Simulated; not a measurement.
# SrGaSiH: equation of state

The task here is to estimate one member of a computed series from the others.

Program: an electronic-structure code. Level of theory: DFT PBE, scalar-relativistic. These are calculated values, not measurements.

### The system as given

The structure is trigonal, space group P3m1 (No. 156). Conventional cell: a = 4.188 Å, b = 4.188 Å, c = 5.003 Å, α = 90.00°, β = 90.00°, γ = 120.00°. Around Sr (site symmetry 3m) lie 3 H at 2.47 Å. Around Ga (site symmetry 3m) lie 1 H at 1.77 Å and 3 Si at 2.47 Å. Around Si (site symmetry 3m) lie 3 Ga at 2.47 Å. H (site symmetry 3m) is surrounded by 1 Ga at 1.77 Å and 3 Sr at 2.47 Å.

As a file:

```
CELL_PARAMETERS angstrom
4.18810 0.00000 0.00000
-2.09405 3.62700 0.00000
0.00000 0.00000 5.00250
ATOMIC_POSITIONS crystal
Sr 0.00000 0.00000 0.00000
Ga 0.66667 0.33333 0.54940
Si 0.33333 0.66667 0.44440
H 0.66667 0.33333 0.90310
```

Atoms are numbered in the order of the input: Sr1, Ga2, Si3, H4.

Set-up of the first run:

Input file input.yaml:

```yaml
crystal:
  lattice:
    - [4.1171011154, 0.0, 0.0]
    - [-2.0585505577, 3.5655141559, 0.0]
    - [0.0, 0.0, 4.9176954814]
  atoms:
    - { symbol: Sr, position: [0.0, 0.0, 0.0] }
    - { symbol: Ga, position: [0.6666666667, 0.3333333333, 0.5494] }
    - { symbol: Si, position: [0.3333333333, 0.6666666667, 0.4444] }
    - { symbol: H, position: [0.6666666667, 0.3333333333, 0.9031] }
kpoints:
  mp_grid: { grid: [7, 7, 5] }
scf:
  occupations: { method: fermi_dirac, width: 0.02 }
hamiltonian:
  xc: pbe
  pseudopotentials: { kind: all_electron, lapw: { basis_error: 0.0005 } }
output:
  forces: true
  stress: true
  eigenvalues: true
```

Started as:

```console
dft run input.yaml --threads 1 --pin off --max-ram 4096MiB --backend cpu --events-out ev --progress --plain --runs-dir out
```

Steps of the session up to this table: Volume × 0.95, LAPW; Volume × 0.95, PAW; Volume × 0.95, crystal datasets; Volume × 0.975, LAPW; Volume × 0.975, PAW; Volume × 1.025, LAPW; Volume × 1.025, PAW; Volume × 1.05, LAPW; Volume × 1.05, PAW; Volume × 1.05, crystal datasets.

One table of the session follows, with a row left open; its other results are not shown here.

| method | volume (Å³/atom) | F above the lowest (meV/atom) | gap on the k mesh (eV) | largest force (eV/Å) |
| --- | --- | --- | --- | --- |
| LAPW | 18.047 | 7.3 | 0.73 | 0.111 |
| LAPW | 18.522 | 0.3 | 0.74 | 0.057 |
| LAPW | 19.472 | 0.0 | 0.77 | 0.037 |
| LAPW | 19.947 | ? | ? | ? |
| PAW | 18.047 | 7.4 | 0.73 | 0.113 |
| PAW | 18.522 | 0.3 | 0.74 | 0.058 |
| PAW | 19.472 | 0.0 | 0.77 | 0.036 |
| PAW | 19.947 | 5.6 | 0.78 | 0.076 |
| crystal datasets | 18.047 | – | 0.73 | 0.111 |
| crystal datasets | 19.947 | – | 0.78 | 0.077 |

Estimate the missing values for LAPW, 19.947.

The run gave: F above the lowest (meV/atom): 5.6; gap on the k mesh (eV): 0.78; largest force (eV/Å): 0.077.

To keep in mind: Warnings in the runs' records: gradients without spin orbit, crystal datasets made.

Timing: 10 timed runs behind this (inputs of 4 atoms) took 6.5 to 67 s of wall time each (median 18 s), on one thread of Intel Xeon at 2.7 GHz. The hosts were shared, and the program was a development build.
